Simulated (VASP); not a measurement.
# TlCl (Pm-3m) in VASP: notebook

TlCl is run at these levels: PBE; tasks: single point, relaxation of cell and atoms.

Everything below comes from runs of VASP 6.6.1. Logs are shortened: lines on timing, memory, paths and dates and some standing lists are left out, and cuts for length are marked.

**1. The cell of the first run**

The structure is cubic, space group Pm-3m (No. 221). The conventional cell has a = 3.897 Å, b = 3.897 Å, c = 3.897 Å, α = 90.00°, β = 90.00°, γ = 90.00°. Tl (site symmetry m-3m) has 8 Cl at 3.38 Å and 6 Tl at 3.90 Å within 4.4 Å. Within 4.4 Å of Cl (site symmetry m-3m) lie 8 Tl at 3.38 Å and 6 Cl at 3.90 Å.

**2. Single point, PBE**

Input file INCAR:

```
SYSTEM = TlCl
ALGO = Normal
EDIFF = 1E-6
ENCUT = 500
GGA = PE
GGA_COMPAT = .FALSE.
ISIF = 2
ISMEAR = 0
LASPH = .TRUE.
LCHARG = .FALSE.
LREAL = .FALSE.
LWAVE = .FALSE.
NBANDS = 17
NELM = 120
PREC = Accurate
SIGMA = 0.02
```

Input file KPOINTS:

```
k-points
0
G
  8 8 8
  0 0 0
```

Input file POSCAR:

```
TlCl
1.0
    3.8972444307      0.0000000000      0.0000000000
    0.0000000000      3.8972444307      0.0000000000
    0.0000000000      0.0000000000      3.8972444307
Tl Cl
1 1
Direct
    0.0000000000      0.0000000000      0.0000000000
    0.5000000000      0.5000000000      0.5000000000
```

Potentials or basis: VASP PAW PBE potentials, release 64 (Tl_d, Cl).

The run is started by

```
> cat potpaw_PBE.64/Tl_d/POTCAR potpaw_PBE.64/Cl/POTCAR > POTCAR
> mpirun -np 1 vasp_std > vasp.out
```

OUTCAR:

```text
SYSTEM = TlCl
   EDIFF = 1E-6
   ENCUT = 500
   GGA = PE
   ISIF = 2
   ISMEAR = 0
   LASPH = .TRUE.
   LREAL = .FALSE.
   NELM = 120
   PREC = Accurate

 ion  position               nearest neighbor table
   1  0.000  0.000  0.000-   2 3.38   2 3.38   2 3.38   2 3.38   2 3.38   2 3.38   2 3.38   2 3.38

   2  0.500  0.500  0.500-   1 3.38   1 3.38   1 3.38   1 3.38   1 3.38   1 3.38   1 3.38   1 3.38

  LATTYP: Found a simple cubic cell.
 ALAT       =     3.8972444307

  Lattice vectors:

 A1 = (   3.8972444307,   0.0000000000,   0.0000000000)
 A2 = (   0.0000000000,   3.8972444307,   0.0000000000)
 A3 = (   0.0000000000,   0.0000000000,   3.8972444307)

Analysis of symmetry for initial positions (statically):
=====================================================================
 Subroutine PRICEL returns:
 Original cell was already a primitive cell.

 Routine SETGRP: Setting up the symmetry group for a
 simple cubic supercell.

 Subroutine GETGRP returns: Found 48 space group operations
 (whereof 48 operations were pure point group operations)
 out of a pool of 48 trial point group operations.

The static configuration has the point symmetry O_h .

Analysis of symmetry for dynamics (positions and initial velocities):
=====================================================================
 Subroutine PRICEL returns:
 Original cell was already a primitive cell.

 Routine SETGRP: Setting up the symmetry group for a
 simple cubic supercell.

 Subroutine GETGRP returns: Found 48 space group operations
 (whereof 48 operations were pure point group operations)
 out of a pool of 48 trial point group operations.

The dynamic configuration has the point symmetry O_h .

 Subroutine INISYM returns: Found 48 space group operations
 (whereof 48 operations are pure point group operations),
 and found     1 'primitive' translations

----------------------------------------------------------------------------------------

                                     Primitive cell

  volume of cell :      59.1934

  direct lattice vectors                    reciprocal lattice vectors
     3.897244431  0.000000000  0.000000000     0.256591553  0.000000000  0.000000000
     0.000000000  3.897244431  0.000000000     0.000000000  0.256591553  0.000000000
     0.000000000  0.000000000  3.897244431     0.000000000  0.000000000  0.256591553

  length of vectors
     3.897244431  3.897244431  3.897244431     0.256591553  0.256591553  0.256591553

  position of ions in fractional coordinates (direct lattice)
     0.000000000  0.000000000  0.000000000
[... 74 lines left out ...]
   LSORBIT =      F    spin-orbit coupling
   LASPH  =      T    aspherical Exc in radial PAW
   ENCUT  =  500.0 eV  36.75 Ry    6.06 a.u.   7.11  7.11  7.11*2*pi/ulx,y,z
   NELM   =    120;   NELMIN=  2; NELMDL= -5     # of ELM steps
   EDIFF  = 0.1E-05   stopping-criterion for ELM
   LREAL  =      F    real-space projection
   EDIFFG = 0.1E-04   stopping-criterion for IOM
   NSW    =      0    number of steps for IOM
   IBRION =     -1    ionic relax: 0-MD 1-quasi-New 2-CG
   NFREE  =      0    steps in history (QN), initial steepest desc. (CG)
   ISIF   =      2    stress and relaxation
   ISYM   =      2    0-nonsym 1-usesym 2-fastsym
   POTIM  = 0.5000    time-step for ionic-motion
   TEBEG  =    0.0;   TEEND  =   0.0 temperature during run
   PSTRESS=    0.0 pullay stress
   NELECT =      20.0000    total number of electrons
   NUPDOWN=      -1.0000    fix difference up-down
   EMIN   =  10.00;   EMAX   =-10.00  energy-range for DOS
   EFERMI =   0.00;   METHOD = LEGACY
   ISMEAR =     0;   SIGMA  =   0.02  broadening in eV -4-tet -1-fermi 0-gaus
   EFERMI_NEDOS =   21; number of points for ismear=-14 and -15
   IALGO  =     38    algorithm
   IMIX   =      4    mixing-type and parameters
     AMIX     =   0.40;   BMIX     =  1.00
     AMIX_MAG =   1.60;   BMIX_MAG =  1.00
  volume/ion in A,a.u.               =      29.60       199.73
  Fermi-wavevector in a.u.,A,eV,Ry     =   1.140234  2.154729 17.689380  1.300133
  Thomas-Fermi vector in A             =   2.276936
   LORBIT       =      0    0 simple, 1 ext, 2 COOP (PROOUT), +10 PAW based schemes
   GGA     = PE    functional components
   LHFCALC =     F    Hartree Fock is set to
   AEXX    =    0.0000 exact exchange contribution
   IVDW    =     0    specifies the selected vdW correction
   LEPSILON=     F    determine dielectric tensor
   LRPA    =     F    only Hartree local field effects (RPA)
 non-spin polarized calculation
 Gauss-broadening in eV      SIGMA  =   0.02
  energy-cutoff  :      500.00
  volume of cell :       59.19
 maximum number of plane-waves:      1516
   NGX = 15   NGY = 15   NGZ = 15

 number of electron      20.0000001 magnetization

 Free energy of the ion-electron system (eV)
  ---------------------------------------------------
  ext. energy  EPLUGINS =         0.00000000
  ---------------------------------------------------
  free energy    TOTEN  =        -6.01564912 eV

  energy without entropy =       -6.01564912  energy(sigma->0) =       -6.01564912

 E-fermi :   2.3111     XC(G=0):  -8.9009

 val. band max:        2.1801696212   @ k =   0.5000   0.0000   0.0000
 cond. band min:       4.3802392103   @ k =   0.5000   0.0000   0.0000
 fundamental gap:      2.2000695891
 Fermi energy:         2.3111338997

 k-point     1 :       0.0000    0.0000    0.0000
  band No.  band energies     occupation
      1     -11.3055      2.00000
      2      -7.6624      2.00000
      3      -7.6624      2.00000
      4      -7.4493      2.00000
      5      -7.4493      2.00000
      6      -7.4493      2.00000
[... 457 lines left out ...]
      4      -7.5052      2.00000
      5      -7.4846      2.00000
      6      -7.4155      2.00000
[... 9 lines left out ...]
     16      13.7551      0.00000
     17      15.7161      0.00000

 [... further k-points ...]
[... 5 lines left out ...]
  --------------------------------------------------------------------------------------
  -------------------------------------------------------------------------------------
  Total       -0.0060274     -0.0060274     -0.0060274      0.0000000      0.0000000      0.0000000
  in kB       -0.1631424     -0.1631424     -0.1631424      0.0000000      0.0000000      0.0000000
  external PRESSURE =      -0.1631424 kB  Pullay stress =       0.0000000 kB

 VOLUME and BASIS-vectors are now :
 -----------------------------------------------------------------------------
  energy-cutoff  :      500.00
  volume of cell :       59.19
      direct lattice vectors                 reciprocal lattice vectors
     3.897244431  0.000000000  0.000000000     0.256591553  0.000000000  0.000000000
     0.000000000  3.897244431  0.000000000     0.000000000  0.256591553  0.000000000
     0.000000000  0.000000000  3.897244431     0.000000000  0.000000000  0.256591553

 POSITION                                       TOTAL-FORCE (eV/Angst)
 -----------------------------------------------------------------------------------
      0.00000      0.00000      0.00000         0.000000      0.000000      0.000000
      1.94862      1.94862      1.94862         0.000000      0.000000      0.000000
 -----------------------------------------------------------------------------------
    total drift:                                0.000000      0.000000      0.000000

  FREE ENERGIE OF THE ION-ELECTRON SYSTEM (eV)
  ---------------------------------------------------
  free  energy   TOTEN  =        -6.0156491207 eV

  energy  without entropy=       -6.0156491207  energy(sigma->0) =       -6.01564912
```

stdout:

```text
POSCAR found type information on POSCAR TlCl
 POSCAR found :  2 types and       2 ions
 scaLAPACK will be used
 LDA part: xc-table for (Slater+PW92), standard interpolation
 POSCAR, INCAR and KPOINTS ok, starting setup
 FFT: planning ... GRIDC
 FFT: planning ... GRID_SOFT
 FFT: planning ... GRID
 WAVECAR not read
 entering main loop
```

Run time: 16 s. Hardware: 1 thread of AMD EPYC 7R13 (Zen 3), shared host; peak memory 0.14 GiB.

Results:

| Quantity | Value |
| --- | --- |
| Free energy | -6.0156 eV |
| Pressure | 0.0 GPa |
| Band gap on the k mesh | 2.20 eV |

Levels at points of the mesh, in eV from the valence-band top:
```tsv
k point	band 8	band 9	band 10	band 11	band 12	band 13
(0.00, 0.00, 0.00)	-1.30	-1.30	-1.30	7.64	7.64	7.64
(0.50, 0.00, 0.00)	-0.92	-0.92	0.00	2.20	6.56	6.56
(0.50, 0.50, 0.00)	-2.65	-2.65	-0.87	4.85	4.85	8.26
(0.50, 0.50, 0.50)	-1.78	-1.78	-1.78	2.72	2.72	2.72
```

Caveat: spin-orbit coupling is left out, which moves the levels of the heavy elements. PBE gaps usually lie below the measured ones, often by a third to a half.

**3. Relaxation of cell and atoms, PBE**

This run uses another cell than the first one, of 28.18 Å³/atom.

Input file INCAR:

```
SYSTEM = TlCl
PREC = Accurate ; ENCUT = 500
EDIFF = 1E-7 ; ISMEAR = 0
SIGMA = 0.02 ; LREAL = .FALSE.
LASPH = .TRUE. ; NELM = 120
ALGO = Normal ; ISIF = 3
LWAVE = .FALSE. ; LCHARG = .FALSE.
GGA = PE ; IBRION = 2
NSW = 100 ; EDIFFG = -0.005
GGA_COMPAT = .FALSE. ; NELMIN = 4
```

Input file KPOINTS:

```
Automatic mesh
0
G
  8 8 8
  0 0 0
```

Input file POSCAR:

```
TlCl
1.0
    3.8340000000      0.0000000000      0.0000000000
    0.0000000000      3.8340000000      0.0000000000
    0.0000000000      0.0000000000      3.8340000000
Tl Cl
1 1
Direct
    0.0000000000      0.0000000000      0.0000000000
    0.5000000000      0.5000000000      0.5000000000
```

Potentials or basis: VASP PAW PBE potentials, release 64 (Tl_d, Cl).

The run is started by

```
> cat potpaw_PBE.64/Tl_d/POTCAR potpaw_PBE.64/Cl/POTCAR > POTCAR
> mpirun -np 1 vasp_std > vasp.out
```

Run time: 33 s. Hardware: 1 thread of AMD EPYC 7R13 (Zen 3), shared host; peak memory 0.14 GiB.

The run converged. Its results:

```
Free energy                           : -6.0143 eV
Relaxed volume                        : 29.60 Å³/atom
Relaxed cell                          : a = 3.897 Å, b = 3.897 Å, c = 3.897 Å, α = 90.00°, β = 90.00°, γ = 90.00°
Space group after relaxing (to 0.1 Å) : Pm-3m (No. 221)
Energy gained by relaxing             : 4.9 meV/atom
Ionic steps                           : 3
Pressure after relaxing               : 0.0 GPa
Band gap on the k mesh                : 2.20 eV
```

Step by step:
```
step  energy change (eV)  largest force (eV/Å)  pressure (GPa)  volume (Å³)
   1              0.0000                0.0000            1.21        56.36
   2             -0.0086                0.0000            0.40        58.11
   3             -0.0099                0.0000           -0.03        59.19
```

Final structure:
```xyz
2
Lattice="3.8972 0.0000 0.0000 0.0000 3.8972 0.0000 0.0000 0.0000 3.8972" Properties=species:S:1:pos:R:3 pbc="T T T"
Tl    0.0000    0.0000    0.0000
Cl    1.9486    1.9486    1.9486
```

Levels at points of the mesh, in eV from the valence-band top:
| k point | band 7 | band 8 | band 9 | band 10 | band 11 | band 12 | band 13 | band 14 |
| --- | --- | --- | --- | --- | --- | --- | --- | --- |
| (0.00, 0.00, 0.00) | -4.44 | -1.30 | -1.30 | -1.30 | 7.64 | 7.64 | 7.64 | 7.96 |
| (0.50, 0.00, 0.00) | -5.16 | -0.92 | -0.92 | 0.00 | 2.20 | 6.56 | 6.56 | 8.97 |
| (0.50, 0.50, 0.00) | -3.29 | -2.65 | -2.65 | -0.87 | 4.85 | 4.85 | 8.26 | 8.45 |
| (0.50, 0.50, 0.50) | -2.21 | -1.78 | -1.78 | -1.78 | 2.72 | 2.72 | 2.72 | 12.59 |

Caveat: spin-orbit coupling is left out, which moves the levels of the heavy elements.
